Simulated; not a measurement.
The system is SnAs.

```
CELL_PARAMETERS angstrom
0.00000 2.84050 2.84050
2.84050 0.00000 2.84050
2.84050 2.84050 0.00000
ATOMIC_POSITIONS crystal
Sn 0.00000 0.00000 0.00000
As 0.50000 0.50000 0.50000
```

Base run:

```yaml
Program: an electronic-structure code
Functional: LDA
Potentials_or_basis: all-electron LAPW, relativistic spinors
Cutoff: 228 eV
Density_cutoff: 912 eV
Basis_error_allowed: 0.001 eV/atom
k_mesh: 6 × 6 × 6
Occupations: fermi-dirac, width 0.05 eV
Spin: spin-orbit coupling, no magnetisation
```

Its results: pressure -0.6 GPa.

**Question.** The run is repeated on the same cell with these changes: functional from LDA to PBEsol. What comes out?

**Answer.** Pressure 1.1 GPa.

PBEsol binds less tightly than LDA, so the same cell stands under more pressure.

Caveats: the k mesh is thin for a metal, which can move the energy by tens of meV per atom.

Not every run made on this cell is shown here.

Cost: of two timed runs behind this (inputs of 2 atoms), the shorter needed 64 s of wall time and the longer 72 s, on one thread of AMD EPYC 7R43 (Zen 3) or Arm Neoverse V2. The hosts were shared with other jobs. The program was a development build.
